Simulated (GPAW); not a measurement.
## V in GPAW: the effect of target pressure

The system is V.

```
CELL_PARAMETERS angstrom
-1.51435 1.51435 1.51435
1.51435 -1.51435 1.51435
1.51435 1.51435 -1.51435
ATOMIC_POSITIONS crystal
V 0.00000 0.00000 0.00000
```

Alike in all runs:

- Program: GPAW 26.7.0
- Task: relaxation of cell and atoms
- Functional: LDA
- Potentials or basis: the program's PAW data sets (release 1.2.1) made for this functional
- Cutoff: 600 eV
- Basis: pw
- k mesh: 12 × 12 × 12
- Occupations: fermi-dirac, width 0.05 eV
- Spin: collinear spin, ferromagnetic start
- Starting moments: [2.0] μB

Each run relaxes the cell or the atoms first.

```tsv
target pressure	target pressure	relaxed volume (Å³/atom)
0 GPa	-	12.55
2 GPa	2 GPa	12.43
5 GPa	5 GPa	12.26
10 GPa	10 GPa	12.00
20 GPa	20 GPa	11.55
30 GPa	30 GPa	?
```

Q: What does the run with target pressure 30 GPa give?

A: Relaxed volume 11.17 Å³/atom.

Worked out: In Murnaghan's law V^(-B') rises as a straight line in P. The other rows fit best with B' = 3.8, V0 = 12.55 Å³/atom and B0 = 205 GPa, which gives 11.17 Å³/atom at 30 GPa, against the run's 11.17.

Caveats: each step starts from the last one's moments, so a moment once lost doesn't come back; the real-space grid changes only in steps as the cell moves; the volume moved by over 15 % at a fixed basis, so the end points are rough (some runs).

Runs at the PBE level aren't shown here.

Cost: 6 timed runs behind this (LDA cell relaxation) took 51 to 54 s of wall time each (median 53 s), on one thread of Arm Neoverse V2. The hosts were shared with other jobs.
